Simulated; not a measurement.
# RhPb: a shear that moves c along a

An exercise on one series of results from a longer session: the logs are not shown, and one member is left open.

Method: DFT PBEsol, scalar-relativistic, plane waves, PAW.

2 further runs of the same task are left out: 2 set aside as unsound or not needed.

## Starting point

It takes space group P6/mmm (No. 191, hexagonal). Conventional cell: a = 5.663 Å, b = 5.663 Å, c = 4.443 Å, α = 90.00°, β = 90.00°, γ = 120.00°. Rh (site symmetry mmm) has 6 Pb at 2.76 to 2.83 Å and 4 Rh at 2.83 Å in its first shell of neighbours. Around Pb (site symmetry -6m2) lie 6 Rh at 2.76 Å. Pb (site symmetry 6/mmm) is surrounded by 6 Rh at 2.83 Å.

As a file:

```cif
data_structure
_symmetry_space_group_name_H-M 'P6/mmm'
_symmetry_Int_Tables_number 191
_cell_length_a 5.6628
_cell_length_b 5.6628
_cell_length_c 4.4427
_cell_angle_alpha 90.000
_cell_angle_beta 90.000
_cell_angle_gamma 120.000
_cell_volume 123.38
loop_
_atom_site_label
_atom_site_type_symbol
_atom_site_symmetry_multiplicity
_atom_site_Wyckoff_symbol
_atom_site_fract_x
_atom_site_fract_y
_atom_site_fract_z
_atom_site_occupancy
Rh1 Rh 3 f 0.50000 0.00000 0.00000 1
Pb1 Pb 2 d 0.33333 0.66667 0.50000 1
Pb2 Pb 1 a 0.00000 0.00000 0.00000 1
```

It is the result of an earlier relaxation at this level (volume 20.56 Å³/atom; gap on the mesh: none (metal)).

The first run:

Input file input.yaml:

```yaml
crystal:
  lattice:
    - [5.6627598962, 0.0, 0.0]
    - [-2.8313799481, 4.9040939256, 0.0]
    - [0.0, 0.0, 4.4427000959]
  atoms:
    - { symbol: Rh, position: [0.5, 0.0, 0.0] }
    - { symbol: Rh, position: [0.5, 0.5, 0.0] }
    - { symbol: Rh, position: [0.0, 0.5, 0.0] }
    - { symbol: Pb, position: [0.3333333333, 0.6666666667, 0.5] }
    - { symbol: Pb, position: [0.6666666667, 0.3333333333, 0.5] }
    - { symbol: Pb, position: [0.0, 0.0, 0.0] }
basis:
  ecutwfc: 420
kpoints:
  mp_grid: { grid: [6, 6, 8] }
hamiltonian:
  xc: pbesol
scf:
  occupations: { method: gaussian, width: 0.1 }
output:
  forces: true
  stress: true
  eigenvalues: true
```

Command:

```bash
$ dft run input.yaml --threads 1 --pin off --max-ram 2560MiB --backend cpu --events-out ev --progress --plain --runs-dir out
```

Steps of the session up to this table: Zero strain; Strain +2.0 %; The cell strained by +4.0 %; Strain +6.0 %; Strain +8.0 %; At +12.0 %.

One table of the session follows, with a row left open; its other results are not shown here.

Lengths are those of the vectors of the cell that was run; stresses in GPa:

| strain (%) | ΔE (meV/atom) | c (Å) |
| --- | --- | --- |
| +0.0 | 0.0 | 4.443 |
| +2.0 | 1.3 | 4.444 |
| +4.0 | ? | ? |
| +6.0 | 11.5 | 4.451 |
| +8.0 | 20.6 | 4.457 |
| +12.0 | 46.3 | 4.475 |

Estimate the missing values for strain (%) = +4.0.

Worked estimate for «ΔE (meV/atom)». A straight line through the neighbours (2.0, 1.3) and (6.0, 11.5) gives 1.3 + (11.5 − 1.3) × (4.0 − 2.0) / (6.0 − 2.0) = 6.4; a parabola fitted to 4 rows on both sides gives 5.1.

**Answer.** ΔE (meV/atom): 5.1; c (Å): 4.446. In «ΔE (meV/atom)» the line misses by +1.3 and the parabola by 0.0.

ΔE is over the unstrained cell. Stress in GPa, positive in compression, on the Cartesian axes of the input. 

To keep in mind: Warnings in the runs' records: stress scf threshold loose.

Wall time of the runs with 6 atoms in the input, where recorded: PBEsol single point, 14 s; PBEsol relaxation (5 runs), 62 s to 2.7 min each. They ran on one thread of Arm Neoverse V1. The times give a sense of scale, and aren't a controlled comparison. The hosts were shared, and the program was a development build.
